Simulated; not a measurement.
Space group P3_221 (No. 154). a = 4.924 Å, b = 4.924 Å, c = 5.418 Å, α = 90.00°, β = 90.00°, γ = 120.00°
```tsv
atom	site	symmetry	x	y	z
Si	3a	.2.	0.0000	0.4693	0.3333
O	6c	1	0.1448	0.7316	0.5482
```

Equation of state of this SiO$_{2}$ structure (not necessarily the ground state), with shape and atoms relaxed at each volume where symmetry leaves them free. The calculation used DFT r2SCAN, scalar-relativistic, plane waves, PAW.

Cutoff 500 eV; k points 6×6×4 on the computed 9-atom cell (Γ-centred); Gaussian smearing, width 0.02 eV; no spin polarisation.

```
V (Å³/atom) E − E(largest V) (meV/atom) P (GPa) gap on mesh (eV)
     11.880                         0.92     2.73              6.82
     12.259                        -3.65     1.20              6.70
     12.638                        -4.95     0.00              6.59
     13.017                        -3.57    -1.08              6.49
     13.397                         0.00    -1.93              6.39
```

Q: Fit a third-order Birch–Murnaghan equation to E(V).

A: V0 = 12.62 Å³/atom, B0 = 38 GPa, B0' = 5.7.

Cost: 5 runs of about 9.8 core-minutes in all, on Intel Xeon Platinum 8488C (Sapphire Rapids) (shared hosts).